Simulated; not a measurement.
Density of states of Sn4Au (Ccce, a = 6.660 Å, b = 11.995 Å, c = 6.610 Å, α = 90.00°, β = 90.00°, γ = 90.00°), in states per eV and primitive cell, averaged over bins of 0.4 eV. Theory: DFT PBE, scalar-relativistic, plane waves, PAW.

Settings: cutoff 420 eV, Γ-centred mesh 6×6×6 on the computed 10-atom cell, Gaussian smearing of 0.10 eV; no spin polarisation.

The cell is relaxed at this level. The states (both spins) are summed by tetrahedra on a 9×9×9 mesh at the self-consistent density. Energies are bin centres; the table starts no lower than −8 eV and ends at 6 eV, or lower where the solved bands end.

It is a metal at this level.

```csv
E − E_F (eV),total,Sn 5p,Au 5d,Sn 5s,Au 6s
-7.85,4.64,1.09,0.42,2.94,0.16
-7.45,5.90,1.12,0.84,3.73,0.18
-7.05,3.91,0.61,0.83,2.34,0.10
-6.65,4.70,0.73,1.34,2.52,0.08
-6.25,6.25,0.76,2.31,3.10,0.04
-5.85,0.03,0.02,0.01,0.00,0.01
-5.45,7.68,1.73,5.49,0.17,0.25
-5.05,21.54,2.98,17.64,0.54,0.29
-4.65,11.09,1.18,8.84,0.71,0.30
-4.25,8.77,1.80,4.80,1.71,0.39
-3.85,3.76,1.09,1.44,0.94,0.26
-3.45,3.41,1.54,0.84,0.72,0.27
-3.05,3.62,2.24,0.52,0.57,0.23
-2.65,5.12,3.70,0.56,0.62,0.15
-2.25,5.44,4.03,0.46,0.73,0.10
-1.85,5.15,3.89,0.31,0.73,0.09
-1.45,4.34,3.35,0.21,0.58,0.07
-1.05,4.79,3.74,0.22,0.60,0.07
-0.65,5.43,4.18,0.24,0.73,0.09
-0.25,4.11,3.10,0.18,0.60,0.07
0.15,4.61,3.37,0.20,0.75,0.10
0.55,4.29,3.10,0.19,0.67,0.13
0.95,5.36,3.92,0.22,0.75,0.19
1.35,6.25,4.62,0.23,0.75,0.29
1.75,5.18,3.88,0.18,0.53,0.25
2.15,5.61,4.24,0.18,0.48,0.30
2.55,5.21,3.94,0.13,0.38,0.33
2.95,5.82,4.36,0.12,0.34,0.39
3.35,6.38,4.83,0.11,0.30,0.37
3.75,6.88,5.25,0.10,0.25,0.37
4.15,7.38,5.53,0.09,0.21,0.44
4.55,6.56,4.81,0.07,0.15,0.48
4.95,6.79,4.95,0.05,0.12,0.42
5.35,6.25,4.41,0.04,0.09,0.34
5.75,4.30,2.48,0.02,0.05,0.13
```

The columns after the total are the main Löwdin projections on the occupied valence shells of the potentials; 1 other is left out. The rest of the total lies in those, in shells that are empty in the free atom, which aren't projected, and between the atoms.

Spin-orbit coupling is left out, which matters for the bands of heavy elements.

Cost: 1 run of about 17 core-minutes, on Arm Neoverse V2 (shared hosts).